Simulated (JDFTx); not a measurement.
# PbO (Litharge) under changes of volume

One of the cells (19.940 Å³/atom); the others are scaled copies at fixed shape and fractional positions:

```
Pb O
1.0
     3.99000    0.00000    0.00000
     0.00000    3.99000    0.00000
     0.00000    0.00000    5.01000
Pb O
2 2
Direct
  0.50000 0.00000 0.76000
  0.00000 0.50000 0.24000
  0.50000 0.50000 0.00000
  0.00000 0.00000 0.00000
```

| Quantity | Value |
| --- | --- |
| Program | JDFTx 1.7.0 (patched build) |
| Functional | PBEsol |
| Potentials or basis | PseudoDojo-SR-PBEsol-0.4.1-standard with smoothed tails |
| Cutoff | 1143 eV |
| Density cutoff | 9143 eV |
| k mesh | 7 × 7 × 6 |
| Occupations | fermi-dirac, width 0.05 eV |
| Spin | no spin polarisation |

| volume (Å³/atom) | energy over the lowest point (meV/atom) | pressure (GPa) | gap on the mesh (eV) | largest force (eV/Å) |
| --- | --- | --- | --- | --- |
| 18.744 | 18.23 | 5.5 | 1.25 | 0.629 |
| 19.142 | 7.21 | 3.3 | 1.29 | 0.315 |
| 19.541 | 1.31 | 1.4 | 1.32 | 0.024 |
| 19.940 | 0.00 | -0.3 | 1.35 | 0.244 |
| 20.339 | 2.78 | -1.9 | 1.38 | 0.493 |
| 20.738 | ? | ? | ? | ? |
| 21.136 | 18.95 | -4.5 | 1.43 | 0.936 |

Q: What does the run at 20.738 Å³/atom give?

A: Energy over the lowest point 9.23 meV/atom; pressure -3.3 GPa; gap on the mesh 1.41 eV; largest force 0.723 eV/Å.

Worked out: A Birch-Murnaghan fit of order 3 (a polynomial in V^(-2/3)) to the other rows has its minimum at 19.86 Å³/atom with B0 = V·E''(V) = 84 GPa and B' = 4.6 at fixed shape and positions, which overstates the stiffness. It gives 9.24 meV/atom at 20.738 Å³/atom, against the run's 9.23, and -dE/dV = -3.3 GPa, against -3.3. A straight line through the other rows of the gap, of slope 1.49 eV per unit of ln V, gives 1.41 eV, against the run's 1.41.

Energies are extrapolated to zero smearing.

Caveats: spin-orbit coupling is left out, which as a rule narrows the gap of such compounds by several tenths of an eV; an odd mesh through Γ misses points on the zone boundary, where band edges often lie.

Run times: 7 timed runs behind this (PBEsol equation of state; inputs of 4 atoms) took 4.7 to 5.2 min of wall time each (median 5 min), on one thread of Arm Neoverse V2. Launch command: `jdftx -c 1 -i PbO.in -o PbO.out`. The hosts were shared, so the times are rough.
